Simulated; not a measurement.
MoPt: the effect of functional

The system is MoPt.

```xyz
2
Lattice="2.8586 0.0000 0.0000 -1.4293 2.4756 0.0000 0.0000 0.0000 4.5867" Properties=species:S:1:pos:R:3 pbc="T T T"
Pt    0.0000    1.6504    2.2933
Mo    1.4293    0.8252    0.0000
```

The cell comes from a database or a generator and needn't be the stable form of this composition.

The cell isn't the ideal one: volume scaled by 1.04.

Alike in all runs:

```yaml
Program: an electronic-structure code
Task: single point
Potentials_or_basis: built-in PAW
k_mesh: 11 × 11 × 6
Occupations: fermi-dirac, width 0.05 eV
Spin: no spin polarisation
```

```tsv
functional	cutoff	pressure (GPa)
LDA	420 eV (not typed: the program's choice for these potentials)	?
PBEsol	420 eV (not typed: the program's choice for these potentials)	-19.5
r2SCAN	500 eV (not typed: the program's choice for these potentials)	-15.6
```

What does the run with functional LDA give?

Pressure -24.0 GPa.

Caveats: the PAW data sets come from PBE, with cores solved anew for the run's functional, which leaves a small shift of forces and pressure.

Wall times with 2 atoms in the input: PBEsol single point, 1.5 s; LDA single point, 2.4 s; r2SCAN single point, 5.8 s. They ran on 2 threads of Intel Xeon at 2.7 GHz. Each time covers all that its run computed. The hosts were shared, and the program was a development build.
